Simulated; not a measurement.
# S on an As site in GaAs

Computed with a plane-wave PAW code (scalar-relativistic, PAW set soft_2): PBEsol, collinear spin where a state has unpaired electrons to hold, 420 eV cutoff, k-mesh 2×2×2 shifted by half a step.

The relaxed host crystal (Kohn–Sham gap 0.43 eV over the whole zone):

```xyz
2
Lattice="0.0000 2.8289 2.8289 2.8289 0.0000 2.8289 2.8289 2.8289 0.0000" Properties=species:S:1:pos:R:3 pbc="T T T"
Ga    0.0000    0.0000    0.0000
As    1.4145    1.4145    1.4145
```

Supercell of 32 atoms, rows of the matrix [[-1,-1,3],[-1,-1,-1],[3,-1,-1]] times the cell vectors; S on an As site at (0.250, 0.250, 0.250) in fractions of the cell above. Atoms are relaxed at the host's cell; charged cells sit in a uniform background.

Problem. How does the lattice relax around the defect, and where do the electrons go?

Solution. Distances from the S atom (Å), by shell of the perfect crystal:

```csv
shell,perfect crystal,charge +1,charge 0
4 Ga,2.45,2.47,2.45
```

| charge | moment of the cell (μB) | moment on S (μB) | gap of the cell on the mesh (eV) | carriers |
| --- | --- | --- | --- | --- |
| +1 | 0.00 | 0.00 | 1.66 | none in the bands |
| 0 | 0.44 | 0.01 | 0.00 | in a band of the host or near its edge |

On this mesh the host's own supercell has a gap of 2.03 eV.

At charge 0 a carrier lies in a band of the host or at its edge (levels aligned by the semicore states), so it isn't shown to be bound to the defect (semilocal functionals spread carriers too far and can miss a bound one), and no level is taken from that state.

Problem. Which charge does the defect take as the Fermi level crosses the gap?

Solution. No transition between neighbouring charges can be given. At the conduction band bottom the charges +1 and 0 tie once band filling is counted. Lowest charge for a Fermi level at the valence band top: +1, at mid gap: +1 (among the charges +1, 0). With the Fermi level at the valence band top the state +1 costs -0.61 eV, and -0.40 eV with the Fermi level at mid gap, which lies 0.21 eV above the valence band top; atoms are taken from and to the elements' standard states, where compounds of them would form first, so a negative cost isn't reached.

No formation energy is given for the neutral state, since the neutral cell holds a carrier in a band.

Caveats: semilocal functionals make gaps too small, which shifts levels too; small supercell, so energies and levels can be off by tenths of an eV; the atoms kept the symmetry of the start, so a distorted state could lie lower; the program doubts the potential alignment, as is usual in cells this small.

Run times: 6 of the runs behind this took 1.4 to 77 s of wall time each (median 10 s), on 8 threads of Arm Neoverse V2. Among them: PBEsol cell relaxation (2 atoms), 2.5 s; PBEsol phonon run, 7.7 s; PBEsol single point (32 atoms), 12 s; PBEsol relaxation (2 runs, 32 atoms), 24 to 77 s each. Launch command: `dft run input.yaml --threads 8 --pin off --max-ram 16384MiB --backend cpu --events-out ev --progress --plain --runs-dir out`. Each time covers all that its run computed. The machines were shared, and the program was a development build.
